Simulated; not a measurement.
# Convergence test, InGaAs$_{2}$

Computed with DFT PBEsol, scalar-relativistic, plane waves, PAW.

```yaml
crystal:
  lattice:
    - [2.11442, 1.22076, 6.90051]
    - [-2.11442, 1.22076, 6.90051]
    - [0.00000, -2.44152, 6.90051]
  atoms:
    - { symbol: In, position: [0.62486, 0.62486, 0.62486] }
    - { symbol: Ga, position: [0.12479, 0.12479, 0.12479] }
    - { symbol: As, position: [0.00475, 0.00475, 0.00475] }
    - { symbol: As, position: [0.49560, 0.49560, 0.49560] }
```

- plane-wave cutoff: 420 eV
- Γ-centred k-mesh: 6×6×6
- spin treatment: unpolarised

The atoms are held and the smearing width on a coarse mesh is swept. Energies are extrapolated to zero smearing and count from the reference run, 12×12×12 Γ-centred mesh, Gaussian smearing 0.1 eV. The cell isn't necessarily relaxed at this level. Pressure is positive in compression.

```
rule, width (eV)  ΔE (meV/atom)  ΔF, free energy (meV/atom) P (GPa) largest change of a force component (eV/Å)
   Gaussian 0.01              ?                           ?        ?                                           ?
   Gaussian 0.05           5.32                        5.32    -2.65                                       0.012
    Gaussian 0.1           5.30                        5.23    -2.65                                       0.013
    Gaussian 0.2           5.28                        4.96    -2.64                                       0.017
    Gaussian 0.4           5.72                        3.61    -2.60                                       0.042
```

Q: Fill in the withheld rows.

A: The withheld rows:

```tsv
rule, width (eV)	ΔE (meV/atom)	ΔF, free energy (meV/atom)	P (GPa)	largest change of a force component (eV/Å)
Gaussian 0.01	5.34	5.37	-2.65	0.012
```

Cost: 5 runs of about 0.97 core-minutes in all, on Oxide Virtual Turin-like Processor (Zen 5) (shared hosts).